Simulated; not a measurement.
Runs of the program on BP. The structure is cubic, space group F-43m (No. 216). The conventional cell has a = 4.538 Å, b = 4.538 Å, c = 4.538 Å, α = 90.00°, β = 90.00°, γ = 90.00°. P (site symmetry -43m) is surrounded by 4 B at 1.97 Å. Around B (site symmetry -43m) lie 4 P at 1.97 Å.

```csv
task,level,potentials or basis,k mesh,cutoff (eV),basis error allowed,gap on the mesh (eV),pressure (GPa)
single point,HSE06,all-electron PAW datasets made for the crystal,6 × 6 × 6,310,-,2.07,(c)
single point,PBE0,all-electron PAW datasets made for the crystal,6 × 6 × 6,310,-,(a),-1.7
single point,PBE,all-electron PAW datasets made for the crystal,6 × 6 × 6,280,-,1.34,1.2
band structure,r2SCAN,"all-electron LAPW, scalar-relativistic",10 × 10 × 10,281,0.001 eV/atom,1.42,(b)
```

Alike in all rows: no spin polarisation; cell as given; smearing fermi-dirac 0.05 eV.

**Question.** Fill in the values left out.

**Answer.** (a) 2.77; (b) -0.2; (c) -1.6.

A k mesh can miss the band edges.

The runs don't all hold the same shells in valence.

Wall time of the runs with 2 atoms in the input: PBE single point, 4.6 s; r2SCAN band structure, 16 s; HSE06 single point, 56 s; PBE0 single point, 58 s. They ran on one thread of Arm Neoverse N1. The times give a sense of scale, and aren't a controlled comparison. The hosts were shared with other jobs. The program was a development build.
